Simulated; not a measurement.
Runs of the program on CuO (Tenorite). It takes space group Cc (No. 9, monoclinic). Conventional cell: a = 4.689 Å, b = 3.427 Å, c = 5.132 Å, α = 90.00°, β = 99.65°, γ = 90.00°. Cu (site symmetry 1) is surrounded by 4 O at 1.91 to 2.02 Å. Around O (site symmetry 1) lie 4 Cu at 1.91 to 2.02 Å.

```tsv
task	level	potentials or basis	cell	k mesh	cutoff (eV)	points for each segment of the path	gap on the mesh (eV)	pressure (GPa)	largest force (eV/Å)
relaxation of cell and atoms	r2SCAN+D3(BJ)	built-in PAW	relaxed	10 × 10 × 5	500	-	none	0.0	-
band structure	PBE	JTH PAW	as given	10 × 10 × 5	1380	14	none	6.0	0.77
density of states	PBE	built-in PAW	as given	10 × 10 × 5	420	-	none	5.7	(a)
phonons	PBEsol	built-in PAW	as given	8 × 8 × 5	420	-	none	-	-
```

Alike in all rows: no spin polarisation; smearing fermi-dirac 0.05 eV.

Estimate the missing entries.

(a) 0.76.

Caveats: the run has no spin polarisation; semilocal functionals often make such compounds metallic where correlation or magnetic order opens a gap, which also shifts bond lengths; the PAW data sets come from PBE, with cores solved anew for the run's functional, which leaves a small shift of forces and pressure (some runs); the plane-wave basis is chosen anew once the cell has moved, so the energies of steps on either side of that aren't comparable (some runs); pairwise dispersion overbinds metals, which lowers pressure and volume (some runs); the dispersion damping was fitted for another functional or another form of the correction (some runs).

A gap of «none» marks a metal or a gap under the smearing width.

Cost: 4 timed runs behind this needed 30 s to 6.5 min of wall time each, on 2 threads of Arm Neoverse V1. For example: PBE band structure (4 atoms), 72 s; PBEsol phonon run, 88 s; r2SCAN+D3(BJ) cell relaxation (4 atoms), 6.5 min. Launch command: `dft run input.yaml --threads 2 --pin off --max-ram 5632MiB --backend cpu --events-out ev --progress --plain --runs-dir out`. Each time covers all that its run computed. The hosts were shared with other jobs. The program was a development build.
